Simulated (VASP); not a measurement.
ScBi:

```
Bi Sc
1.0
     0.00000    3.01210    3.01210
     3.01210    0.00000    3.01210
     3.01210    3.01210    0.00000
Bi Sc
1 1
Direct
  0.00000 0.00000 0.00000
  0.50000 0.50000 0.50000
```

The cell comes from a database or a generator and needn't be the stable form of this composition.

- Program: VASP 6.6.1
- Task: single point
- Functional: PBE
- Potentials or basis: VASP PAW PBE potentials, release 64 (Bi_d, Sc_sv)
- Cutoff: 520 eV
- k mesh: 8 × 8 × 8
- Occupations: fermi-dirac, width 0.05 eV
- Spin: no spin polarisation

On this cell: pressure 0.2 GPa; largest force zero by symmetry; band gap on the k mesh none (metal or under the smearing width).

The same run follows on a disturbed copy (atoms moved at random, drawn with an rms of 0.05 Å):

```
Bi Sc
1.0
     0.00000    3.01210    3.01210
     3.01210    0.00000    3.01210
     3.01210    3.01210    0.00000
Bi Sc
1 1
Cartesian
  0.0287 -0.0009 -0.0274
  2.9930 3.0266 3.0154
```

Problem. What does the disturbed cell give?

Solution. The energy (extrapolated to zero smearing) moves by +4.0 meV/atom; pressure 0.3 GPa; largest force 0.272 eV/Å; band gap on the k mesh none (metal or under the smearing width).

Forces on the atoms (eV/Å):
```
Bi  -0.221  0.071  0.142
Sc   0.221 -0.071 -0.142
```

Stress tensor (GPa, compression positive):
```
 0.40  0.03  0.05
 0.03  0.25 -0.02
 0.05 -0.02  0.30
```

Caveats: spin-orbit coupling is left out, which moves the levels of the heavy elements.

Timing: of two timed runs behind this (PBE single point; inputs of 2 atoms), the shorter needed 24 s of wall time and the longer 3 min, on one MPI rank of Intel Xeon Platinum 8488C (Sapphire Rapids). Launch command: `mpirun -np 1 vasp_std > vasp.out`. The hosts were shared with other jobs, which can slow a run.
